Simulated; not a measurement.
# Calculated gradients around a point defect for GaP with Mg replacing Ga

Defect: Mg replacing Ga, cell charge -1, 54 atoms; a supercell of GaP (zinc blende type, F-43m) built from a COD entry, with the ions relaxed around the defect (PBE).

```
Mg Ga P
1.0
     0.00000    8.17575    8.17575
     8.17575    0.00000    8.17575
     8.17575    8.17575    0.00000
Mg Ga P
1 26 27
Direct
  0.00000 0.00000 0.00000
  0.00146 0.00146 0.33175
  0.00146 0.00146 0.66533
  0.00146 0.33175 0.00146
  0.00068 0.33311 0.33311
  0.00146 0.33175 0.66533
  0.00146 0.66533 0.00146
  0.00146 0.66533 0.33175
  0.00072 0.66643 0.66643
  0.33175 0.00146 0.00146
  0.33311 0.00068 0.33311
  0.33175 0.00146 0.66533
  0.33311 0.33311 0.00068
  0.33311 0.33311 0.33311
  0.33287 0.33287 0.66713
  0.33175 0.66533 0.00146
  0.33287 0.66713 0.33287
  0.33287 0.66713 0.66713
  0.66533 0.00146 0.00146
  0.66533 0.00146 0.33175
  0.66643 0.00072 0.66643
  0.66533 0.33175 0.00146
  0.66713 0.33287 0.33287
  0.66713 0.33287 0.66713
  0.66643 0.66643 0.00072
  0.66713 0.66713 0.33287
  0.66643 0.66643 0.66643
  0.08585 0.08585 0.08585
  0.08299 0.08299 0.41701
  0.08585 0.08585 0.74246
  0.08299 0.41701 0.08299
  0.08299 0.41701 0.41701
  0.08278 0.41631 0.75046
  0.08585 0.74246 0.08585
  0.08278 0.75046 0.41631
  0.08278 0.75046 0.75046
  0.41701 0.08299 0.08299
  0.41701 0.08299 0.41701
  0.41631 0.08278 0.75046
  0.41701 0.41701 0.08299
  0.41664 0.41664 0.41664
  0.41664 0.41664 0.75008
  0.41631 0.75046 0.08278
  0.41664 0.75008 0.41664
  0.41631 0.75046 0.75046
  0.74246 0.08585 0.08585
  0.75046 0.08278 0.41631
  0.75046 0.08278 0.75046
  0.75046 0.41631 0.08278
  0.75008 0.41664 0.41664
  0.75046 0.41631 0.75046
  0.75046 0.75046 0.08278
  0.75046 0.75046 0.41631
  0.75000 0.75000 0.75000
```

Atom numbers follow the list; atoms alike are taken as one site, whose name carries the number of the first.

The defect sits at fractional position (0.0000, 0.0000, 0.0000).

The numbers come from a DFT calculation (PBE, plane waves and PAW (field gradients read without the response of the frozen cores, which leaves them typically 4 to 6 % off), scalar-relativistic, 420 eV cutoff, Γ-centred 3×3×3 k-points, Fermi–Dirac smearing 0.01 eV, cell charge -1).

C_Q = eQV_zz/h, which is 24.18 MHz for Q = 1 b and V_zz = 10²¹ V/m²; η = (V_xx − V_yy)/V_zz.

Moments used: Q(25Mg) = 199.4 mb; Q(69Ga) = 171.0 mb. A dash for C_Q marks nuclei without such a moment.

Q: What gradients do the nuclei at and around the defect feel?

A: The run is not spin-polarised.

```tsv
site	atoms alike	distance (Å)	V_zz (10²¹ V/m²)	η	C_Q (MHz)
Mg	1	0.00	0.00	–	0
P28	4	2.43	-6.49	0.00	–
Ga2	12	3.85	-1.82	0.84	-7.53
P33	12	4.51	0.22	0.55	–
Ga15	6	5.44	0.31	0.95	1.28
P29	6	5.94	-0.97	0.39	–
Ga5	8	6.68	0.33	0.00	1.36
P41	4	7.08	-0.034	0.00	–
P54	1	7.08	0.00	–	–
```

In the pure host every site is cubic and has no gradient, so all of these come from the defect and its images; values under about 0.05 can also be noise of the relaxation.

The impurity has 4 P at 2.43 Å.

The defect repeats with the cell of 54 atoms, so it feels its images. P29, Ga5, P41 and P54 lie about as near to a second image as to the first, so V_zz and η there (zeros too) aren't those beside a lone defect. The relaxation keeps the site symmetry -43m of the start, so the impurity can't leave its site; a start off the site could end lower. A uniform background compensates the cell's charge. Where η is near 1 the sign of V_zz means little.

The run behind this (54 atoms in its input) took 49 s of wall time on 4 threads of AMD EPYC 9R45 (Zen 5), with a peak memory of 6.4 GiB. Launch command: `dft run input.yaml --threads 4 --pin off --max-ram 8192MiB --backend cpu --events-out ev --progress --plain --runs-dir out`. The machine was shared, so the time is rough. The program was a development build.
